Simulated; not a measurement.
NiS:

```
Ni S
1.0
     3.42500    0.00000    0.00000
    -1.71250    2.96614    0.00000
     0.00000    0.00000    5.34000
Ni S
2 2
Direct
  0.00000 0.00000 0.50000
  0.00000 0.00000 0.00000
  0.66667 0.33333 0.75000
  0.33333 0.66667 0.25000
```

```yaml
Program: an electronic-structure code
Task: relaxation of cell and atoms
Functional: LDA
Potentials_or_basis: built-in PAW
Cutoff: "420 eV (not typed: the program's choice for these potentials)"
k_mesh: 9 × 9 × 5
Occupations: fermi-dirac, width 0.05 eV
Spin: collinear spin, ferromagnetic start
Starting_moments: "[1.0, 1.0, 0.0, 0.0] μB"
Hubbard_terms: Ni d U = 2 eV
```

At the start: volume 13.56 Å³/atom.

Where does the relaxation end?

It ends after 8 steps and the volume is 12.39 Å³/atom (-8.7 %); space group P6_3/mmc (No. 194, to 0.05 Å); moment 0.00 μB per cell.

The path:
```tsv
step	energy change (eV)	largest force (eV/Å)	volume (Å³)
1	0.0000	0.0000	54.25
2	-0.1810	0.0000	51.54
3	-0.2257	0.0000	49.09
4	-0.2287	0.0000	49.53
5	-0.2272	0.0000	49.53
6	-0.2272	0.0000	49.54
7	-0.2272	0.0000	49.54
8	-0.2272	0.0000	49.54
```

Final structure:
```
Ni S
1.0
     3.37426    0.00000    0.00000
    -1.68713    2.92219    0.00000
     0.00000    0.00000    5.02469
Ni S
2 2
Direct
  0.00000 0.00000 0.50000
  0.00000 0.00000 0.00000
  0.66667 0.33333 0.75000
  0.33333 0.66667 0.25000
```

Caveat: the magnetic or orbital state may not be the lowest; the plane-wave basis is chosen anew once the cell has moved, so the energies of steps on either side of that aren't comparable; the PAW data sets come from PBE, with cores solved anew for the run's functional, which leaves a small shift of forces and pressure; the starting moments weren't kept.

Run time: the LDA+U cell relaxation behind this (4 atoms in its input) took 31 s on 2 threads of Arm Neoverse V2, with a peak memory of 0.44 GiB. Command: `dft run input.yaml --threads 2 --pin off --max-ram 5120MiB --backend cpu --events-out ev --progress --plain --runs-dir out`. The host was shared with other jobs. The program was a development build.
